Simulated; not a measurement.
Clean, relaxed (111) surface of SiC, space group F-43m (No. 216) (top face towards +c; atoms held fixed, by place in the list: 1, 2, 3, 4, 5, 6, 7, 8, 9, 10, 11, 12):

```
CELL_PARAMETERS angstrom
6.15000 0.00000 0.00000
-3.07500 5.32606 0.00000
0.00000 0.00000 22.64914
ATOMIC_POSITIONS crystal
C 0.50000 0.00000 0.37529
C 0.50000 0.50000 0.37529
C 0.00000 0.00000 0.37529
C 0.00000 0.50000 0.37529
Si 0.16667 0.83333 0.40300
Si 0.16667 0.33333 0.40300
Si 0.66667 0.83333 0.40300
Si 0.66667 0.33333 0.40300
C 0.66667 0.83333 0.48614
C 0.66667 0.33333 0.48614
C 0.16667 0.83333 0.48614
C 0.16667 0.33333 0.48614
Si 0.33333 0.66667 0.51184
Si 0.33333 0.16667 0.51184
Si 0.83333 0.66667 0.51184
Si 0.83333 0.16667 0.51184
C 0.83333 0.66667 0.59856
C 0.83333 0.16667 0.59856
C 0.33333 0.66667 0.59856
C 0.33333 0.16667 0.59856
Si 0.50000 0.50000 0.62168
Si 0.50000 0.00000 0.62168
Si 0.00000 0.50000 0.62168
Si 0.00000 0.00000 0.62168
```

Computed with DFT PBE+D3(BJ), scalar-relativistic, plane waves, PAW. Settings: cutoff 420 eV, Γ-centred mesh 6×6×1 on the computed 24-atom cell, Gaussian smearing of 0.05 eV; no spin polarisation. A dipole correction removes the field between periodic images along c.

With the adsorbate the run is spin-polarised, so any moments that the slab's own atoms take up count into E_ads.

Al (atom) is adsorbed on the top face, one adsorbate per 32.8 Å², and relaxed from 2 starting sites (fractions of a and b). E_ads counts from the clean slab and the free adsorbate (spin-polarised where it has unpaired electrons); negative means bound. Heights count from the highest slab atom after relaxation. Δp counts per cell along +c. Bonded neighbours lie within 1.25 times the sum of covalent radii (1.35 for H) and, on that scale, within 12 % of the closest. With the adsorbate the cell is lengthened along c to keep the vacuum.

```
                        start ends at E_ads (eV) height (Å) shortest contact  Δp (e·Å)
     top (Si) at (0.00, 0.00) (0.00, 0.00), 1 bonded neighbour (Si)       -4.07        2.53      Al–Si 2.53 Å    -0.217
hollow (Si-C) at (0.67, 0.83) (0.67, 0.83), 3 bonded neighbours (Si)       -5.48        1.77      Al–Si 2.50 Å    -0.083
```

Among the sites tried, the lowest end comes from the hollow (Si-C) at (0.67, 0.83) start; other sites may lie lower.

Each end is the local minimum or symmetric point that its start leads to. This ideal cut is polar: the work functions of its two faces differ by 2.5 eV. Real polar faces reconstruct or get covered, and then bind electron donors or acceptors far more weakly. The slab is only 5.6 Å thick, so the energies aren't converged with thickness.

For at least one of the starts the bottom face's work function also shifts by over 0.1 eV: the slab is too thin to screen the adsorbate, so the work functions aren't converged with thickness.

The ends differ in their magnetic moment (1.1, 3.1 μB a cell), so part of the order can come from the spin state that each run reached.

Wall times, where recorded: PBE+D3(BJ) cell relaxation (2 atoms), 2.2 s on 2 threads; PBE+D3(BJ) relaxation (3 runs, 24 to 25 atoms), 62 s to 2.9 min each on 4 threads; PBE+D3(BJ) single point, 4.4 min on 4 threads. They ran on various Arm Neoverse and Intel Xeon processors (where recorded). Each time covers all that its run computed. Some hosts were shared, so the times are rough. The program was a development build.
